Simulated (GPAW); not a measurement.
InTe:

```
CELL_PARAMETERS angstrom
0.00000 3.08000 3.08000
3.08000 0.00000 3.08000
3.08000 3.08000 0.00000
ATOMIC_POSITIONS crystal
Te 0.50000 0.50000 0.50000
In 0.00000 0.00000 0.00000
```

* Program: GPAW 26.7.0
* Task: relaxation of cell and atoms
* Functional: PBEsol
* Dispersion: D4
* Potentials or basis: PAW data sets generated in the run's folder for this functional
* Cutoff: 600 eV
* Basis: pw
* k mesh: 8 × 8 × 8
* Occupations: fermi-dirac, width 0.05 eV
* Spin: no spin polarisation

At the start: pressure -1.5 GPa; volume 29.22 Å³/atom.

Where does the relaxation end?

Over 11 steps the energy falls by 4.2 meV/atom and the volume is 28.30 Å³/atom (-3.2 %); space group Fm-3m (No. 225, to 0.05 Å).

Step by step:
```
step  energy change (eV)  largest force (eV/Å)  pressure (GPa)  volume (Å³)
   1              0.0000                0.0000           -1.52        58.44
   2             -0.0021                0.0000           -1.33        58.19
   3             -0.0053                0.0000           -0.96        57.74
   4             -0.0079                0.0000           -0.45        57.15
   5             -0.0084                0.0000            0.15        56.49
   6             -0.0084                0.0000            0.14        56.50
   7             -0.0084                0.0000            0.13        56.51
   8             -0.0084                0.0000            0.12        56.52
   9             -0.0085                0.0000            0.10        56.54
  10             -0.0085                0.0000            0.08        56.57
  11             -0.0085                0.0000            0.05        56.59
```

Final structure:
```
Te In
1.0
     0.00000    3.04730    3.04730
     3.04730    0.00000    3.04730
     3.04730    3.04730    0.00000
Te In
1 1
Direct
  0.50000 0.50000 0.50000
  0.00000 0.00000 0.00000
```

Caveat: the real-space grid changes only in steps as the cell moves; pairwise dispersion overbinds metals, which lowers pressure and volume.

The PBEsol+D4 cell relaxation behind this (2 atoms in its input) took 4.6 min of wall time on one thread of Arm Neoverse V1. The host was shared with other jobs.
